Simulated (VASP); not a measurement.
# NaTiS2 under changes of volume

One of the cells (17.516 Å³/atom); the others are scaled copies at fixed shape and fractional positions:

```
Ti S Na
1.0
     1.72286    0.99469    6.81396
    -1.72286    0.99469    6.81396
     0.00000   -1.98939    6.81396
Ti S Na
1 2 1
Cartesian
  0.0000 0.0000 0.0000
  0.0000 0.0000 14.8408
  0.0000 0.0000 5.6011
  0.0000 0.0000 10.2209
```

| Item | Value |
| --- | --- |
| Program | VASP 6.6.1 |
| Functional | PBE |
| Potentials or basis | VASP PAW PBE potentials, release 64 (Ti_sv, S, Na_pv) |
| Cutoff | 520 eV |
| k mesh | 9 × 9 × 9 |
| Occupations | fermi-dirac, width 0.05 eV |
| Spin | no spin polarisation |

```tsv
volume (Å³/atom)	energy over the lowest point (meV/atom)	pressure (GPa)	largest force (eV/Å)
16.801	146.81	19.6	4.216
17.158	106.22	16.8	3.894
17.516	?	?	?
18.231	19.13	9.6	3.040
18.588	0.00	7.6	2.790
```

Task: What does the run at 17.516 Å³/atom give?

Result: Energy over the lowest point 71.77 meV/atom; pressure 14.1 GPa; largest force 3.591 eV/Å.

Worked out: A Birch-Murnaghan fit of order 2 (a polynomial in V^(-2/3)) to the other rows has no minimum within the range. It gives 71.73 meV/atom at 17.516 Å³/atom, against the run's 71.77, and -dE/dV = 14.2 GPa, against 14.1.

Energies are extrapolated to zero smearing.

Caveats: forces of over 1 eV/Å show positions far from the minimum, so gaps and moduli don't describe the material at rest.

Timing: 5 timed runs behind this (PBE equation of state; inputs of 4 atoms) took 6.6 to 10 min of wall time each (median 7.5 min), on one MPI rank of Intel Xeon Platinum 8488C (Sapphire Rapids). Launch command: `mpirun -np 1 vasp_std > vasp.out`. The hosts were shared with other jobs.
